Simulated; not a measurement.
Starting structure of a cell relaxation (symmetry kept):

```xyz
4
Lattice="2.0241 1.1686 6.3650 -2.0241 1.1686 6.3650 0.0000 -2.3373 6.3650" Properties=species:S:1:pos:R:3 pbc="T T T"
Ag    0.0000    0.0000    9.5475
Bi    0.0000    0.0000    0.0000
S     0.0000    0.0000    4.7190
S     0.0000    0.0000   14.3759
```

All numbers below come from DFT PBE+D3(BJ), scalar-relativistic, plane waves, PAW.

Cutoff 420 eV; k points 12×12×12 on the computed 4-atom cell (Γ-centred); Gaussian smearing, width 0.02 eV; no spin polarisation.

Q: What does it relax to?

A: The volume goes down by 1.05 Å³/atom to 21.53 Å³/atom, and the energy falls by 10.2 meV/atom. Final structure:
```cif
data_structure
_symmetry_space_group_name_H-M 'R-3m:H'
_symmetry_Int_Tables_number 166
_cell_length_a 4.0038
_cell_length_b 4.0038
_cell_length_c 18.6131
_cell_angle_alpha 90.000
_cell_angle_beta 90.000
_cell_angle_gamma 120.000
_cell_volume 258.40
loop_
_atom_site_label
_atom_site_type_symbol
_atom_site_symmetry_multiplicity
_atom_site_Wyckoff_symbol
_atom_site_fract_x
_atom_site_fract_y
_atom_site_fract_z
_atom_site_occupancy
Ag1 Ag 3 b 0.66667 0.33333 0.83333 1
Bi1 Bi 3 a 0.00000 0.00000 0.00000 1
S1 S 6 c 0.33333 0.66667 0.91229 1
```

Spin–orbit coupling is left out, which can shift energies with elements as heavy as these.

Cost: 1 run of about 2.8 core-minutes, on Arm Neoverse V1 (shared hosts).